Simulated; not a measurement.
CuS: relaxation of the atoms with PBE

The system is CuS.

```
CELL_PARAMETERS angstrom
3.62300 0.00000 0.00000
-1.81150 3.13761 0.00000
0.00000 0.00000 5.37356
ATOMIC_POSITIONS crystal
Cu 0.33333 0.66667 0.98421
S 0.66667 0.33333 0.89165
```

Measurements of this composition are mostly on another form, of space group No. 194.

The cell isn't the ideal one: strained by +1 %.

| Property | Result |
| --- | --- |
| Program | unnamed code |
| Task | relaxation of the atoms |
| Functional | PBE |
| Potentials or basis | built-in PAW |
| Cutoff | 420 eV (not typed: the program's choice for these potentials) |
| k mesh | 9 × 9 × 5 |
| Occupations | fermi-dirac, width 0.05 eV |
| Spin | no spin polarisation |

```yaml
Energy_gained_by_relaxing: 0.3 meV/atom
Ionic_steps: 5
Pressure_after_relaxing: 1.0 GPa
Band_gap_on_the_k_mesh: none (metal or under the smearing width)
```

Stress tensor (GPa, compression positive):
```
 1.57  0.00  0.00
 0.00  1.57  0.00
 0.00  0.00 -0.14
```

The path:
```tsv
step	energy change (eV)	largest force (eV/Å)
1	0.0000	0.0287
2	-0.0001	0.0278
3	-0.0005	0.0198
4	-0.0007	0.0004
5	-0.0007	0.0005
```

Final structure:
```
Cu S
1.0
     3.62300    0.00000    0.00000
    -1.81150    3.13761    0.00000
     0.00000    0.00000    5.37356
Cu S
1 1
Direct
  0.33333 0.66667 0.98778
  0.66667 0.33333 0.88808
```

Levels at points of the mesh, in eV from the Fermi level:
```tsv
k point	band 9	band 10	band 11	band 12	band 13	band 14	band 15	band 16
(0.00, 0.00, 0.00)	-2.23	-2.23	-1.23	1.44	1.44	3.26	6.09	8.22
```

Wall time 16 s on 2 threads of Arm Neoverse V1, with other jobs on the host, peak memory 0.38 GiB.

Caveat: this functional lacks dispersion, which binds the layers, so the pressure and a relaxed spacing across them are unreliable; the run has no spin polarisation; the thresholds are loose for stress.
